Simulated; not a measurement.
**E(q) of GdP (Fm-3m)**

```
CELL_PARAMETERS angstrom
0.00000 2.86994 2.86994
2.86994 0.00000 2.86994
2.86994 2.86994 0.00000
ATOMIC_POSITIONS crystal
Gd 0.00000 0.00000 0.00000
P 0.50000 0.50000 0.50000
```

The geometry is a structure from the Materials Project, held fixed and not relaxed.

Common settings: PBE, 10×10×10 k mesh, Fermi–Dirac smearing of 0.05 eV. PAW means the program on its default frozen-core files; LAPW is all-electron LAPW. Site moments are integrated in spheres about the atoms, whose radii differ between the methods. Start moments of the first PAW run (μB): Gd1 6.9.

Flat spirals without spin–orbit coupling: moments start in the xy plane and turn about z by q·R from cell to cell, and their directions inside a cell are free. q runs from Γ to X = (0.500, 0.000, 0.500) in reciprocal cell vectors. Energies count from each method's run at q = 0. Each q is a vector of the k mesh, and the mesh is shifted by q/2 where needed, so that both spin components are sampled on the same points as at q = 0. In the program a GGA is taken by the program's default for non-collinear spins.

Problem. Where along the line is the energy lowest?

Solution. q = 0 is the lowest point, but the next lies within 2.0 meV per cell, which this mesh may not resolve.
```
fraction of Γ–X  |q| (1/Å)  ΔF PAW (meV/cell)  ΔF LAPW (meV/cell)  largest moment, PAW (μB)
          0.000      0.000                0.0                 0.0                      6.94
          0.200      0.219               +0.4                   –                      6.93
          0.400      0.438               +1.8                +1.7                      6.93
          0.600      0.657               +2.6                   –                      6.93
          0.800      0.876               +3.4                +3.4                      6.92
          1.000      1.095               +3.8                   –                      6.92
```

Problem. The line ends at half a reciprocal vector. Fit ΔF(f) = A₁(1 − cos πf) + A₂(1 − cos 2πf) to the PAW points, leaving out f = 0.800. What does it give?

Solution. A₁ = +1.9 and A₂ = +0.2 meV/cell, with a worst miss of 0.2 meV. At f = 0.800 the fit gives +3.5 meV against the computed +3.4. In a Heisenberg model A₁ and A₂ sum the couplings to the first and second lattice planes normal to q.

Problem. A further pair of PAW runs: cone of 30 degrees at 1 of the way from Γ to X (directions held, energy taken at the target), against the same at q = 0. What is the energy difference?

Solution. +0.9 meV/cell, with a largest moment of 6.93 μB.

Without U a semilocal functional puts the f levels too near the Fermi level, which can change moments and the order of magnetic states; site and cell moments are spin moments. Spin–orbit coupling is left out although heavy atoms are present. In at least one run the program's final test of stability wasn't made or came to no verdict. With open f shells a run can end in a state that isn't the lowest. The magnetic state is the one that this cell and start allow. It needn't be the compound's measured order, which may need a larger cell or be absent.

Time and hardware: 11 timed runs behind this (inputs of 2 atoms) took 28 s to 10 min of wall time each (median 65 s), on 2 threads of Arm Neoverse V1. Launch command: `dft run input.yaml --threads 2 --pin off --max-ram 5120MiB --backend cpu --events-out ev --progress --plain --runs-dir out`. The hosts were shared, so the times are rough. The program was a development build.
